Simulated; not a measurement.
Computed with DFT PBE, scalar-relativistic, plane waves, PAW. Settings: cutoff 420 eV, Γ-centred meshes spaced at most about 0.3 Å⁻¹, and about 0.25 Å⁻¹ or finer for metals (2π included), Gaussian smearing. No spin polarisation.

Temperature and zero-point effects are left out.

Two forms of Rb3Sb were relaxed alike.

A.

```
Rb Sb
1.0
     7.16670    0.00000    0.00000
     0.00000    7.16670    0.00000
     0.00000    0.00000    7.16670
Rb Sb
6 2
Direct
  0.00000 0.50000 0.25000
  0.00000 0.50000 0.75000
  0.25000 0.00000 0.50000
  0.75000 0.00000 0.50000
  0.50000 0.75000 0.00000
  0.50000 0.25000 0.00000
  0.00000 0.00000 0.00000
  0.50000 0.50000 0.50000
```

B.

```
Rb Sb
1.0
     4.29158    2.47774    9.01870
    -4.29158    2.47774    9.01870
     0.00000   -4.95549    9.01870
Rb Sb
6 2
Direct
  0.09556 0.40444 0.75000
  0.75000 0.09556 0.40444
  0.40444 0.75000 0.09556
  0.90444 0.59556 0.25000
  0.25000 0.90444 0.59556
  0.59556 0.25000 0.90444
  0.50000 0.50000 0.50000
  0.00000 0.00000 0.00000
```

Question: Which is lower in energy, and by how much?

Answer: A is lower, by 65 meV/atom. A has the A15 type, space group Pm-3n (No. 223), 46.0 Å³/atom and a gap of 0.25 eV on its mesh; B has the anti-AlF3 type, space group R-3c (No. 167), 71.9 Å³/atom and no gap. Counting Rb atoms around Sb (those within 1.25 times the shortest such distance or 1.15 times the sum of covalent radii), A has Sb 12 and B has Sb 6. The denser one is the lower, and pressure would at first widen the difference. Both come from invented guesses. The lowest form computed isn't among them: it has the Na3As type, space group P6_3/mmc (No. 194), 50.8 Å³/atom, is reached from a Materials Project cell and lies 50 meV/atom below the best shown.

These runs have no spin–orbit coupling, which can matter for Sb. Kohn–Sham gaps at this level usually fall short of measured ones. The missing spin–orbit coupling can work the other way here. The zero gap of R-3c may come from the functional, which often closes small gaps. Cells relaxed within their symmetry can be saddle points. Some candidate types were left out of the draw beforehand, so a known form may be missing.
